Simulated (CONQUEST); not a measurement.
Crystal: AlPt.

```
Pt Al
1.0
     4.87893    0.00000    0.00000
     0.00000    4.87893    0.00000
     0.00000    0.00000    4.87893
Pt Al
4 4
Direct
  0.34494 0.65506 0.15506
  0.84494 0.34494 0.34494
  0.65506 0.84494 0.65506
  0.15506 0.15506 0.84494
  0.65597 0.34403 0.84403
  0.15597 0.65597 0.65597
  0.34403 0.15597 0.34403
  0.84403 0.84403 0.15597
```

The cell is a database's computed one.

* Program: CONQUEST 1.3
* Task: single point
* Functional: PBE
* Potentials or basis: PseudoDojo NC PBE, DZP, grid cutoff 120 Ha
* k mesh: 6 × 6 × 6
* Occupations: fermi-dirac, width 0.05 eV
* Spin: no spin polarisation

On this cell: pressure 7.2 GPa; largest force 0.044 eV/Å; band gap on the k mesh none (metal or under the smearing width).

The same run follows on a disturbed copy (atoms moved at random, drawn with an rms of 0.05 Å):

```
CELL_PARAMETERS angstrom
4.87893 0.00000 0.00000
0.00000 4.87893 0.00000
0.00000 0.00000 4.87893
ATOMIC_POSITIONS crystal
Pt 0.34558 0.66081 0.16151
Pt 0.83769 0.34363 0.35228
Pt 0.64889 0.84867 0.65099
Pt 0.15321 0.14424 0.84382
Al 0.65385 0.35051 0.84714
Al 0.16371 0.65644 0.66015
Al 0.34169 0.15713 0.34816
Al 0.84089 0.84525 0.15030
```

Question: What does the disturbed cell give?

Answer: The energy (extrapolated to zero smearing) moves by +8.5 meV/atom; pressure 7.3 GPa; largest force 0.781 eV/Å; band gap on the k mesh none (metal or under the smearing width).

Forces on the atoms (eV/Å):
```
Pt  -0.183 -0.405 -0.205
Pt   0.416  0.252 -0.246
Pt   0.480 -0.097  0.187
Pt  -0.095  0.721  0.285
Al   0.025 -0.203  0.094
Al  -0.509 -0.371 -0.143
Al  -0.215  0.194 -0.234
Al   0.059 -0.055  0.273
```

Stress tensor (GPa, compression positive):
```
 7.29  0.36 -0.43
 0.36  7.17  0.16
-0.43  0.16  7.53
```

Caveats: the basis of atomic orbitals isn't converged, which shifts pressures, moduli and gaps.

Of two timed runs behind this (PBE single point), the shorter needed 3.3 min of wall time and the longer 3.9 min, on one thread of Intel Xeon Platinum 8488C (Sapphire Rapids). Launch command: `OMP_NUM_THREADS=1 Conquest`. The hosts were shared with other jobs.
